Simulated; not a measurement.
**GePd: relaxing cell and atoms**

Wanted: the geometry at rest of GePd (a database entry, slightly rescaled), relaxing cell and atoms, and its electronic structure there.

Method: DFT, PBE, no spin polarisation, plane waves, PAW.

## Step 1: Geometry

The structure is orthorhombic, space group Pnma (No. 62). Conventional cell: a = 5.836 Å, b = 3.513 Å, c = 6.317 Å, α = 90.00°, β = 90.00°, γ = 90.00°. Around Ge (site symmetry m) lie 6 Pd at 2.48 to 2.67 Å. Pd (site symmetry m) has 6 Ge at 2.48 to 2.67 Å as nearest neighbours.

Its coordinates follow in the input file.

The first density is read from a saved solution for the starting cell.

## Step 2: Relaxing

Input file input.yaml:

```yaml
crystal:
  lattice:
    - [5.835773, 0.0, 0.0]
    - [0.0, 3.513374, 0.0]
    - [0.0, 0.0, 6.317209]
  atoms:
    - { symbol: Ge, position: [0.19, 0.25, 0.575] }
    - { symbol: Ge, position: [0.31, 0.75, 0.075] }
    - { symbol: Ge, position: [0.69, 0.25, 0.925] }
    - { symbol: Ge, position: [0.81, 0.75, 0.425] }
    - { symbol: Pd, position: [0.005, 0.25, 0.188] }
    - { symbol: Pd, position: [0.495, 0.75, 0.688] }
    - { symbol: Pd, position: [0.505, 0.25, 0.312] }
    - { symbol: Pd, position: [0.995, 0.75, 0.812] }
  symmetry: { tolerance: 0.0003 }
kpoints:
  mp_grid: { grid: [5, 7, 4], shift: [0, 0, 0] }
magnetization:
  spin_polarized: false
scf:
  occupations: { method: fermi_dirac }
  lower_state_search: "off"
hamiltonian:
  pseudopotentials: { kind: paw }
  xc: pbe
basis:
  ecutwfc: 420
  fft_grid_basis: typed
relax:
  max_steps: 60
  cell: { p_target: 0.0 }
output:
  forces: true
  stress: true
  eigenvalues: true
  bader: true
  populations: true
  elf: true
  write_potential: true
  volumetric_format: npy
  dos:
    e_range: [-12, 8]
    de: 0.05
    projected: { site_lists: { Ge: [Ge], Pd: [Pd] } }
checkpoint:
  read: saved_state
```

Launch:

```sh
> dft run input.yaml --threads 2 --pin off --max-ram 3584MiB --backend cpu --events-out ev --progress --plain --runs-dir out
```

Q: Predict the outcome of this session. Wanted: moves; energy gained; largest move; cell; volume; pressure at the end; character; Bader charges.

As calculated:

| quantity | value |
| --- | --- |
| moves | 5 |
| energy gained | 7.1 meV/atom |
| largest move | 0.03 Å (Ge) |
| space group (0.01 Å), before / after | Pnma / Pnma |
| cell | a = 5.869 Å, b = 3.565 Å, c = 6.344 Å, α = 90.00°, β = 90.00°, γ = 90.00° |
| volume | 16.59 Å³/atom (+2.5 %) |
| pressure at the end | -0.01 GPa |
| formation energy (elements from separate runs) | -0.45 eV/atom |
| character | metal |
| density of states, mean within 0.25 eV of the Fermi level | 2.4 per eV per cell |
| Bader charges | Ge +0.37, Pd -0.37 e |

In words: The volume grew by 2.5 %, and the largest move of an atom is 0.03 Å apart from the change of the cell; the energy fell by 7.1 meV per atom. With 8 symmetry operations imposed, the end may be a saddle point towards distortions that break them. The cell is metallic; within 0.25 eV of the Fermi level the density of states averages 2.4 per eV per cell, mostly Ge p (50 %), Pd d (33 %) and Ge s (13 %). By Bader's partition Ge gives up most (+0.37 e) and Pd takes most (-0.37 e). Against the elements' reference phases (Ge diamond, Pd fcc; separate runs with the same functional) the formation energy is -0.45 eV per atom, which says nothing yet of rival compounds.

Run time: the run behind this (8 atoms in its input) took 3.4 min (wall time) on 2 threads of AMD EPYC 7R43 (Zen 3), with a peak memory of 0.67 GiB. The host was shared, so the time is rough. The program was a development build.
